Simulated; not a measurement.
# A series in volume scale on TiTeSe

Results calculated with an electronic-structure code, not measured. Free energy against uniform scaling of the volume at fixed shape and fractions; periodic cell, basis, potentials, k mesh and filling as listed.

The cell before it is scaled or strained (space group P3m1, No. 156):
```
TiTeSe
1.0
      3.6851     0.0000     0.0000
     -1.8426     3.1914     0.0000
      0.0000     0.0000     6.6348
Ti Te Se
1 1 1
Direct
  0.00000 0.00000 0.97872
  0.66667 0.33333 0.25167
  0.33333 0.66667 0.76962
```

Settings of every row: functional PBEsol; dispersion none; potentials all-electron LAPW; k mesh 6x6x4; k shift 0x0x0; occupations fermi dirac; smearing width 0.05 eV; spin none.

Limits: a layered crystal: even scaling strains the bonds within the layers, so this curve is stiffer than the crystal under pressure; coarse k mesh, up to 40 meV an atom off; no spin-orbit coupling, which can matter with elements this heavy; the cell comes from a prototype or a list of computed structures and needn't be the stable phase.

```
row  volume scale  V (Å³/atom)  energy above lowest point (meV/atom)
  1          0.92       23.929                                  11.1
  2          0.96       24.969                                     0
  3             1        26.01                                     ?
  4          1.04        27.05                                  33.3
  5          1.08       28.091                                  70.8
```

Question: what energy above lowest point should row 3 give?

Worked fit of energy above lowest point. Take u = (V_r/V)^(2/3) − 1 with V_r = 26.01 Å³ an atom, which is twice the finite (Eulerian) strain; such expansions in the strain, on which the Birch-Murnaghan equation of state is built, carry the rest volume and the bulk modulus. The shown rows have u = 0.05717, 0.0276, -0.0258, -0.05002. Least squares give energy above lowest point = 8.67 − 643.2 × u + 11986 × u² meV/atom; a straight line predicts inner rows, each left out in turn, worse (root mean square 20 against 0.14 meV/atom). The rows lie off it by 0.0, 0.0, 0.1, 0.0. Its lowest point lies at u = 0.0268, or V = 25 Å³ an atom, and the curvature there gives the bulk modulus at fixed shape and fractions, B = (4/9)(1 + u)² E″(u)/V = 72 GPa. Letting shape and atoms relax would as a rule lower it, by much in layered, chain or molecular crystals. The withheld row has u = 0, so the fit gives 8.67 − 643.2 × (0) + 11986 × (0)² = 8.7 meV/atom.

The calculation gave 8.7 meV/atom. The fit meets it to the printed digit.

Run times: 5 timed runs behind this (inputs of 3 atoms) needed 32 to 34 s of wall time each (median 32 s), on one thread of Arm Neoverse V2. The hosts were shared with other jobs. The program was a development build.
